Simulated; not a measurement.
**LiCuO2 (C2/m): one cell, many starting occupations**

Aim: start the open shells of LiCuO2 (C2/m) from different occupation matrices at one fixed cell, and see in which states the SCF ends. Cell and atoms stay fixed.

Computed with an electronic-structure code (DFT r²SCAN+U (U = 3 eV, J = 0.7 eV on Cu d), plane waves, PAW, unless a step's input says otherwise).

**1. The structure to begin with**

The structure is monoclinic, space group C2/m (No. 12). The conventional cell has a = 5.706 Å, b = 2.697 Å, c = 5.512 Å, α = 90.00°, β = 119.43°, γ = 90.00°. Cu (site symmetry 2/m) has 4 O at 1.83 Å as nearest neighbours. Li (site symmetry 2/m) has 6 O at 2.11 to 2.12 Å as nearest neighbours. O (site symmetry m) has 2 Cu at 1.83 Å and 3 Li at 2.11 to 2.12 Å as nearest neighbours.

Coordinates:

```xyz
4
Lattice="2.8529 -1.3486 0.0000 2.8529 1.3486 0.0000 -2.7086 0.0000 4.8005" Properties=species:S:1:pos:R:3 pbc="T T T"
Cu    0.0000    0.0000    0.0000
Li   -1.3543    0.0000    2.4002
O     0.3977    0.0000    3.5901
O     2.5995    0.0000    1.2104
```

Magnetic order typed: ferromagnetic.

The runs: from atoms, symmetry kept, no search; natural orbitals of the symmetric run, filled by rank; random orbitals: single harmonics, first filling; random orbitals: fully mixed, first filling; random orbitals: drawn by pairs, first filling; from atoms, default search.

**2. From atoms, symmetry kept, no search**

File input.yaml:

```yaml
crystal:
  lattice:
    - [2.85290778, -1.34857274, 0.0]
    - [2.85290778, 1.34857274, 0.0]
    - [-2.70862248, 0.0, 4.80049446]
  atoms:
    - { symbol: Cu, position: [0.0, 0.0, 0.0], spin: 2.0 }
    - { symbol: Li, position: [0.0, 0.0, 0.5] }
    - { symbol: O, position: [0.42472295, 0.42472295, 0.7478558] }
    - { symbol: O, position: [0.57527705, 0.57527705, 0.2521442] }
basis:
  ecutwfc: 500
  ecutrho_ratio: 4
kpoints:
  mp_grid: { grid: [8, 8, 4] }
hamiltonian:
  xc: r2scan
  hubbard: { sites: [{ site: 0, l: d, u: 3.0, j: 0.7 }] }
scf:
  occupations: { method: gaussian, width: 0.05 }
  lower_state_search: "off"
  max_iter: 150
output:
  forces: true
  stress: true
  eigenvalues: true
  populations: true
  hubbard: { sites: [{ site: 0, l: d }] }
magnetization:
  spin_polarized: true
```

Run with:

```
> dft run input.yaml --threads 4 --pin off --max-ram 6144MiB --backend cpu --events-out ev --progress --plain --runs-dir out
```

Output, shortened:

```text
Warning: RAYON_NUM_THREADS=4 ignored (pool sized by the plan → 4); use --threads N
Cu: projections on atomic orbitals take those of the free atom [Ne] 3s2 3p6 3d10 4s1, of charge +0.00 (hamiltonian.pseudopotentials.projection_atoms); the dataset's partial waves leave at most 2.0e-6 of an orbital's norm unspanned inside its sphere
Li: projections on atomic orbitals take those of the free atom 1s2 2s1, of charge +0.00 (hamiltonian.pseudopotentials.projection_atoms); the dataset's partial waves leave at most 8.9e-11 of an orbital's norm unspanned inside its sphere
O: projections on atomic orbitals take those of the free atom [He] 2s2 2p4, of charge +0.00 (hamiltonian.pseudopotentials.projection_atoms); the dataset's partial waves leave at most 1.9e-8 of an orbital's norm unspanned inside its sphere
[...]
Pseudopotentials: kind: paw
[...]
WARN: the starting moments were not kept: the SCF closed with an absolute magnetisation of 1.7e-5 μB, where they sum to 2 μB in size (1 site). That is at most 0.1 of that sum. Measured as dr2_m measures the in/out step, that magnetisation stands 2.5e-10 eV from none, at or under the [...]
       -0.156273      -0.000000       0.942055
  P = ⅓ Tr σ = 0.5864 GPa (5.864 kbar)
--- Band table (eV; the first three rows and the last of 156) ---
[... band rows left out ...]
[...]
Occupation matrices written to <dir>
--- Löwdin populations: 4 sites ---
  site symbol       q [e]    m [muB]
     0     Cu     17.7386    -0.0000
     1     Li      2.2722    -0.0000
     2      O      6.8972     0.0000
     3      O      6.8972     0.0000
  spilling = 0.005726 (of n_electrons = 34.000000)
--- Occupation matrices: 1 shell (run DFT+U table (all-electron-ortho-atomic); ε = 5.13e-4) ---
  Cu0 d_3D: site group C2h (2/m)
  Cu0 d_3D up     Tr n = 4.5967  λ = 0.631 0.977 0.995 0.996 0.997  [yz 0.95 Bg(1.00) | x2-y2 0.77 Ag(1.00) | z2 0.86 Ag(1.00) | 2× xy 0.48 Ag(0.50)]
  Cu0 d_3D dn     Tr n = 4.5967  λ = 0.631 0.977 0.995 0.996 0.997  [yz 0.95 Bg(1.00) | x2-y2 0.77 Ag(1.00) | z2 0.86 Ag(1.00) | 2× xy 0.48 Ag(0.50)]
  Tr n, λ and their labels are of the run-group-symmetrised matrices; stabiliser: 8 of 8 elements of G0×{1,Θ} (closed), max defect 1.2e-5 at τ = 1.1e-4
```

Run time: 12 s. Hardware: 4 threads of Arm Neoverse V2, shared host; peak memory 0.6 GiB.

Result: a gap on the mesh of 0.87 eV, pressure 0.6 GPa, no moment over 0.05 μB in any sphere, largest force component 0.02 eV/Å, 4 symmetry operations imposed.

How the shells are filled (orbitals counted by the eigenvalues of the occupation matrices):

```csv
shell,channel,electrons,over 0.8,0.2 to 0.8,under 0.2
Cu 3d (atom 1),up,4.60,4,1,0
Cu 3d (atom 1),down,4.60,4,1,0
```

**3. Natural orbitals of the symmetric run, filled by rank**

Changes to input.yaml since step 2:

```diff
@@ -17,3 +17,21 @@
   xc: r2scan
-  hubbard: { sites: [{ site: 0, l: d, u: 3.0, j: 0.7 }] }
+  hubbard:
+    sites:
+      - { site: 0, l: d, u: 3.0, j: 0.7, starting_ns: [{ spin: up, occupation_matrix: s0up }, { spin: down, occupation_matrix: s0down }] }
+    occupation_matrices:
+      s0up:
+        matrix:
+          - [0.97, 0.0, 0.0, 0.0, 0.0]
+          - [0.0, 0.97, 0.0, 0.0, 0.0]
+          - [0.0, 0.0, 0.97, 0.0, 0.0]
+          - [0.0, 0.0, 0.0, 0.97, 0.0]
+          - [0.0, 0.0, 0.0, 0.0, 0.97]
+      s0down:
+        matrix:
+          - [0.84273, -0.10919, 0.0, 0.30461, 0.0]
+          - [-0.10919, 0.87633, 0.0, 0.26133, 0.0]
+          - [0.0, 0.0, 0.0631, 0.0, -0.19772]
+          - [0.30461, 0.26133, 0.0, 0.24094, 0.0]
+          - [0.0, 0.0, -0.19772, 0.0, 0.9269]
+    ns_hold: { iters: 10 }
 scf:
@@ -28,2 +46,6 @@
   hubbard: { sites: [{ site: 0, l: d }] }
+  write_density: true
+  write_potential: true
+  elf: true
+  volumetric_format: npy
 magnetization:
```

The typed matrices put 0.97 on the chosen orbitals and 0.02 on the others, and are held for 10 cycles.

Run with:

```
> dft run input.yaml --threads 4 --pin off --max-ram 6144MiB --backend cpu --events-out ev --progress --plain --runs-dir out
```

Output, shortened:

```text
Warning: RAYON_NUM_THREADS=4 ignored (pool sized by the plan → 4); use --threads N
Cu: projections on atomic orbitals take those of the free atom [Ne] 3s2 3p6 3d10 4s1, of charge +0.00 (hamiltonian.pseudopotentials.projection_atoms); the dataset's partial waves leave at most 2.0e-6 of an orbital's norm unspanned inside its sphere
Li: projections on atomic orbitals take those of the free atom 1s2 2s1, of charge +0.00 (hamiltonian.pseudopotentials.projection_atoms); the dataset's partial waves leave at most 8.9e-11 of an orbital's norm unspanned inside its sphere
[...]
WARN: the starting moments were not kept: the SCF closed with an absolute magnetisation of 5.4e-6 μB, where they sum to 2 μB in size (1 site). That is at most 0.1 of that sum. Measured as dr2_m measures the in/out step, that magnetisation stands 1.4e-11 eV from none, at or under the [...]
  Cu0 d_3D dn     Tr n = 4.5967  λ = 0.631 0.977 0.995 0.996 0.997  [yz 0.95 Bg(1.00) | x2-y2 0.77 Ag(1.00) | z2 0.86 Ag(1.00) | xy 0.95 Bg(1.00) | xz 0.90 Ag(1.00)]
  specified occupation → Cu0 d_3D up: matrix, ‖Δ‖_F = 0.3416, Tr Δ = +0.2533, displaced = 0.2119, d_λ = 0.3416; orbital distance = 0.0000
  specified occupation → Cu0 d_3D dn: matrix, ‖Δ‖_F = 1.1362, Tr Δ = -1.6467, displaced = 0.8233, d_λ = 1.1362; orbital distance = 0.0079
  Tr n, λ and their labels are of the run-group-symmetrised matrices; stabiliser: 8 of 8 elements of G0×{1,Θ} (closed), max defect 5.6e-6 at τ = 5.8e-5
```

Run time: 16 s. Hardware: 4 threads of Arm Neoverse V2, shared host; peak memory 0.61 GiB.

End state: a gap on the mesh of 0.87 eV, pressure 0.6 GPa, no moment over 0.05 μB in any sphere, largest force component 0.02 eV/Å, 4 symmetry operations imposed. The program reports that the typed filling wasn't kept.

The shells' filling, with natural orbitals sorted by occupation:

```csv
shell,channel,electrons,over 0.8,0.2 to 0.8,under 0.2
Cu 3d (atom 1),up,4.60,4,1,0
Cu 3d (atom 1),down,4.60,4,1,0
```

The maps below are laid out on this run's own conventional cell (a, b, c = 5.706, 2.697, 5.512 Å).

Density in a lattice plane of the grid's cell (edges 5.71 and 5.51 Å, at 0.000 of the third edge), which holds Cu and Li and O.

Values in e/Å³, 12 rows by 12 columns:
```
12.69  1.29  0.14  0.06  0.16  0.48  0.82  0.46  0.15  0.12  0.98 10.60
 0.62  0.16  0.06  0.11  0.67  3.01  3.50  0.82  0.15  0.12  0.44  1.14
 0.15  0.07  0.07  0.32  3.01  7.43  4.40  0.53  0.09  0.08  0.16  0.20
 0.08  0.08  0.12  0.57  3.14  3.99  0.99  0.16  0.05  0.06  0.09  0.10
 1.83  1.42  0.13  0.36  0.76  0.54  0.16  0.05  0.04  0.05  0.06  0.09
 9.47  1.65  0.08  0.11  0.12  0.08  0.05  0.08  0.12  0.11  0.08  1.65
 1.83  0.09  0.06  0.05  0.04  0.05  0.16  0.54  0.76  0.36  0.13  1.42
 0.08  0.10  0.09  0.06  0.05  0.16  0.99  3.99  3.14  0.57  0.12  0.08
 0.15  0.20  0.16  0.08  0.09  0.53  4.40  7.43  3.01  0.32  0.07  0.07
 0.62  1.14  0.44  0.12  0.15  0.82  3.50  3.01  0.67  0.11  0.06  0.16
12.69 10.60  0.98  0.12  0.15  0.46  0.82  0.48  0.16  0.06  0.14  1.29
69.75 11.80  0.51  0.08  0.11  0.22  0.30  0.22  0.11  0.08  0.51 11.80
```
Columns run along the first of these edges and rows up along the second, over one cell in 12 and 12 even steps from the bottom left corner. Atoms in the plane (fractional): Cu at (0.00, 0.00), Li at (1.00, 0.50), O at (0.42, 0.75), O at (0.58, 0.25).

ELF in the same plane.

Ten even steps from '0' (0.01) to '9' (0.98):
```
742110000112333210012247
321100002356666410012234
111000135777787520011121
000000367755787510001111
000002688634887410000000
000015888667886200000000
000015888888863000000000
354004788887630000000000
997102566653100000000016
996000122210001222100069
961000000000135666520179
300000000003678888740045
000000000036888888851000
000000000268876688851000
000000001478843688620000
011110001578755776300000
112111002578777753100011
343221001466665320000112
774221001233321100001124
974211000011111000011247
```
Columns run along the first of these edges and rows up along the second, over one cell in 24 and 20 even steps from the bottom left corner. Atoms in the plane (fractional): Cu at (0.00, 0.00), Li at (1.00, 0.50), O at (0.42, 0.75), O at (0.58, 0.25).

Both are smooth fields of the valence electrons: close to the nuclei they are not physical.

The highest ELF values outside the cores: 0.88 on the O–Li line, 0.7 Å from O; 0.87 beside O, off the lines to its neighbours, 0.7 Å from O.

**4. Random orbitals: single harmonics, first filling**

Changes to input.yaml since step 3:

```diff
@@ -30,8 +30,8 @@
         matrix:
-          - [0.84273, -0.10919, 0.0, 0.30461, 0.0]
-          - [-0.10919, 0.87633, 0.0, 0.26133, 0.0]
-          - [0.0, 0.0, 0.0631, 0.0, -0.19772]
-          - [0.30461, 0.26133, 0.0, 0.24094, 0.0]
-          - [0.0, 0.0, -0.19772, 0.0, 0.9269]
-    ns_hold: { iters: 10 }
+          - [0.02, 0.0, 0.0, 0.0, 0.0]
+          - [0.0, 0.97, 0.0, 0.0, 0.0]
+          - [0.0, 0.0, 0.97, 0.0, 0.0]
+          - [0.0, 0.0, 0.0, 0.97, 0.0]
+          - [0.0, 0.0, 0.0, 0.0, 0.02]
+    ns_hold: { iters: 12 }
 scf:
```

The typed matrices put 0.97 on the chosen orbitals and 0.02 on the others, and are held for 12 cycles.

Run with:

```
> dft run input.yaml --threads 4 --pin off --max-ram 6144MiB --backend cpu --events-out ev --progress --plain --runs-dir out
```

Output, shortened:

```text
Warning: RAYON_NUM_THREADS=4 ignored (pool sized by the plan → 4); use --threads N
Cu: projections on atomic orbitals take those of the free atom [Ne] 3s2 3p6 3d10 4s1, of charge +0.00 (hamiltonian.pseudopotentials.projection_atoms); the dataset's partial waves leave at most 2.0e-6 of an orbital's norm unspanned inside its sphere
Li: projections on atomic orbitals take those of the free atom 1s2 2s1, of charge +0.00 (hamiltonian.pseudopotentials.projection_atoms); the dataset's partial waves leave at most 8.9e-11 of an orbital's norm unspanned inside its sphere
[...]
WARN: the starting moments were not kept: the SCF closed with an absolute magnetisation of 7.9e-6 μB, where they sum to 2 μB in size (1 site). That is at most 0.1 of that sum. Measured as dr2_m measures the in/out step, that magnetisation stands 5.0e-11 eV from none, at or under the [...]
  Cu0 d_3D dn     Tr n = 4.5967  λ = 0.631 0.977 0.995 0.996 0.997  [yz 0.95 Bg(1.00) | x2-y2 0.77 Ag(1.00) | z2 0.86 Ag(1.00) | xy 0.95 Bg(1.00) | xz 0.90 Ag(1.00)]
  specified occupation → Cu0 d_3D up: matrix, ‖Δ‖_F = 0.3416, Tr Δ = +0.2533, displaced = 0.2119, d_λ = 0.3416; orbital distance = 0.0000
  specified occupation → Cu0 d_3D dn: matrix, ‖Δ‖_F = 1.4085, Tr Δ = -1.6467, displaced = 1.1498, d_λ = 1.1362; orbital distance = 1.9099
  Tr n, λ and their labels are of the run-group-symmetrised matrices; stabiliser: 8 of 8 elements of G0×{1,Θ} (closed), max defect 6.8e-6 at τ = 1.0e-4
```

Run time: 16 s. Hardware: 4 threads of Arm Neoverse V2, shared host; peak memory 0.6 GiB.

It ends with a gap on the mesh of 0.87 eV, pressure 0.6 GPa, no moment over 0.05 μB in any sphere, largest force component 0.02 eV/Å, 4 symmetry operations imposed. The program reports that the typed filling wasn't kept.

The shells' filling, with natural orbitals sorted by occupation:

```csv
shell,channel,electrons,over 0.8,0.2 to 0.8,under 0.2
Cu 3d (atom 1),up,4.60,4,1,0
Cu 3d (atom 1),down,4.60,4,1,0
```

Axes a, b and c in the maps are those of this run's conventional cell (a, b, c = 5.706, 2.697, 5.512 Å).

Density in a lattice plane of the grid's cell (edges 5.71 and 5.51 Å, at 0.000 of the third edge), which holds Cu and Li and O.

Ten even steps from '0' (0.04 e/Å³) to '9' (69.75 e/Å³):
```
520000000000000000000024
000000000000000000000011
000000000000000000000000
000000000000000000000000
000000000011000000000000
000000000000000000000000
000000000000000000000000
000000000000000000000000
000000000000000000000000
100000000000000000000000
000000000000000000000000
000000000000000000000000
000000000000000000000000
000000000000000000000000
000000000000011000000000
000000000000000000000000
000000000000000000000000
011000000000000000000000
542000000000000000000002
961000000000000000000016
```
Columns run along the first of these edges and rows up along the second, over one cell in 24 and 20 even steps from the bottom left corner. Atoms in the plane (fractional): Cu at (0.00, 0.00), Li at (1.00, 0.50), O at (0.42, 0.75), O at (0.58, 0.25).

ELF in the same plane.

Ten even steps from '0' (0.01) to '9' (0.98):
```
742110000112333210012247
321100002356666410012234
111000135777787520011121
000000367755787510001111
000002688634887410000000
000015888667886200000000
000015888888863000000000
354004788887630000000000
997102566653100000000016
996000122210001222100069
961000000000135666520179
300000000003678888740045
000000000036888888851000
000000000268876688851000
000000001478843688620000
011110001578755776300000
112111002578777753100011
343221001466665320000112
774221001233321100001124
974211000011111000011247
```
Columns run along the first of these edges and rows up along the second, over one cell in 24 and 20 even steps from the bottom left corner. Atoms in the plane (fractional): Cu at (0.00, 0.00), Li at (1.00, 0.50), O at (0.42, 0.75), O at (0.58, 0.25).

Both are smooth fields of the valence electrons: close to the nuclei they are not physical.

The highest ELF values outside the cores: 0.88 on the O–Li line, 0.7 Å from O; 0.87 beside O, off the lines to its neighbours, 0.7 Å from O.

[end of part 1 of 3]
